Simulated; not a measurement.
**BP: experiment and calculation**

**Experimental background.**

From “Thermal expansion coefficients of high thermal conducting BAs and BP materials”, 2019, arxiv:1906.04101, for a powder of BP at 299.8 K: lattice constant a 4.53991 ± 0.000304 Å.

From “Equation of state of single-crystal cubic boron phosphide”, 2014, arxiv:1407.1677, for a bulk crystal of BP at 300 K: bulk modulus 179 ± 1 GPa.

The results are compared with them further down.

Theory: DFT r2SCAN, scalar-relativistic, plane waves, PAW.

Settings: cutoff 500 eV, Γ-centred mesh 10×10×10 on the computed 2-atom cell, Gaussian smearing of 0.02 eV; no spin polarisation.

Relaxed structure, symmetry kept:

```yaml
crystal:
  lattice:
    - [0.00000, 2.26827, 2.26827]
    - [2.26827, 0.00000, 2.26827]
    - [2.26827, 2.26827, 0.00000]
  atoms:
    - { symbol: B, position: [0.00000, 0.00000, 0.00000] }
    - { symbol: P, position: [0.25000, 0.25000, 0.25000] }
```

```
Space group                                                                                                                                 : F-43m (No. 216)
Volume per atom                                                                                                                             : 11.67 Å³
Formation energy from the elements' standard states (uncorrected)                                                                           : -0.484 eV/atom
Generalised Kohn–Sham band gap                                                                                                              : 1.41 eV, indirect from Γ to (0.000, 0.414, 0.414)
Löwdin character of the top 1 eV of the valence band                                                                                        : B 2p 51 %, P 3p 45 %
Löwdin character of the lowest 1 eV of the conduction band                                                                                  : P 3p 25 %, B 2s 23 %, B 2p 23 %, P 3s 11 %, unprojected 17 %
Electron masses at the edge by Cartesian direction of the standard setting (m_e; degenerate bands sorted by energy; no spin-orbit coupling) : x: 1.3; y: 0.22; z: 0.22
Hole masses at the edge by Cartesian direction of the standard setting (m_e; degenerate bands sorted by energy; no spin-orbit coupling)     : x: 0.32, 0.24, 0.24; y: 0.32, 0.24, 0.24; z: 0.32, 0.24, 0.24
Bulk modulus                                                                                                                                : 169 GPa
Its pressure derivative                                                                                                                     : 3.8
Bader charges (e)                                                                                                                           : B (1 in the cell) 0.64, P (1 in the cell) -0.64
```

Against the measured lattice constant a of BP, 4.53991 Å (299.8 K; powder; the paper above), the calculated 4.537 Å is off by -0.1 %. 3 values of this kind are on record in papers (4.5383 to 4.53991 Å); this one was drawn at random among those near their median, those with a stated uncertainty first. The calculation is for 0 K without zero-point motion. A measured bulk modulus of BP is 179 GPa (300 K; the paper above); the calculated 169 GPa misses it by -5.4 %. 3 values of this kind are on record (173 to 179 GPa); this one was drawn at random among those near their median, those with a stated uncertainty first.

Time and hardware: 9 of the runs behind this (inputs of 2 to 12 atoms) took 1.6 to 24 s of wall time each (median 2.1 s), on 1 to 8 threads of AMD EPYC 7571 or Intel Xeon Platinum 8488C (Sapphire Rapids), where recorded. For example: r2SCAN single point (5 runs), 1.7 to 24 s each on one thread; r2SCAN cell relaxation, 14 s on 2 threads. Launch command of the longest: `dft run input.yaml --threads 1 --pin off --max-ram 2560MiB --backend cpu --events-out ev --progress --plain --runs-dir out`. Each time covers all that its run computed. Some hosts were shared with other jobs. The program was a development build.
